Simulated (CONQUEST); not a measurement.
Crystal: Al2Ru.

```
CELL_PARAMETERS angstrom
3.12084 0.00000 0.00000
0.00000 3.12084 0.00000
0.00000 0.00000 8.44361
ATOMIC_POSITIONS crystal
Ru 0.00000 0.00000 0.00000
Ru 0.50000 0.50000 0.50000
Al 0.00000 0.00000 0.34080
Al 0.50000 0.50000 0.84080
Al 0.00000 0.00000 0.65920
Al 0.50000 0.50000 0.15920
```

The cell comes from a database or a generator and needn't be the stable form of this composition.

| Item | Value |
| --- | --- |
| Program | CONQUEST 1.3 |
| Task | single point |
| Functional | PBE |
| Potentials or basis | PseudoDojo NC PBE, DZP, grid cutoff 120 Ha |
| k mesh | 9 × 9 × 3 |
| Occupations | fermi-dirac, width 0.05 eV |
| Spin | no spin polarisation |

On this cell: pressure 4.6 GPa; largest force 0.126 eV/Å; band gap on the k mesh none (metal or under the smearing width).

The same run follows on a disturbed copy (atoms moved at random, drawn with an rms of 0.05 Å):

```
CELL_PARAMETERS angstrom
3.12084 0.00000 0.00000
0.00000 3.12084 0.00000
0.00000 0.00000 8.44361
ATOMIC_POSITIONS crystal
Ru 0.49523 0.50806 0.50675
Ru 0.99523 0.00806 0.00675
Al 0.49778 0.49898 0.84073
Al 0.99778 0.99898 0.34073
Al 0.48455 0.49769 0.15796
Al 0.98455 0.99769 0.65796
```

Question: What does the disturbed cell give?

Answer: The energy (extrapolated to zero smearing) moves by +9.5 meV/atom; pressure 5.1 GPa; largest force 0.661 eV/Å; band gap on the k mesh none (metal or under the smearing width).

Forces in eV/Å, atoms in the order of the input:
```
Ru  -0.144 -0.308 -0.566
Ru  -0.144 -0.308 -0.566
Al  -0.137  0.105  0.060
Al  -0.137  0.105  0.060
Al   0.291  0.188  0.483
Al   0.291  0.188  0.483
```

Stress tensor (GPa, compression positive):
```
5.50 0.05 0.13
0.05 5.30 0.22
0.13 0.22 4.58
```

The forces don't sum to zero, so they hold noise of the program's grid.

Caveats: the box holds several primitive cells, so bands are folded and the points are those of the box's own zone; the basis of atomic orbitals isn't converged, which shifts pressures, moduli and gaps.

Cost: of two timed runs behind this (PBE single point), the shorter needed 2.4 min of wall time and the longer 2.5 min, on one thread of Intel Xeon Platinum 8488C (Sapphire Rapids). Launch command: `OMP_NUM_THREADS=1 Conquest`. The hosts were shared with other jobs.
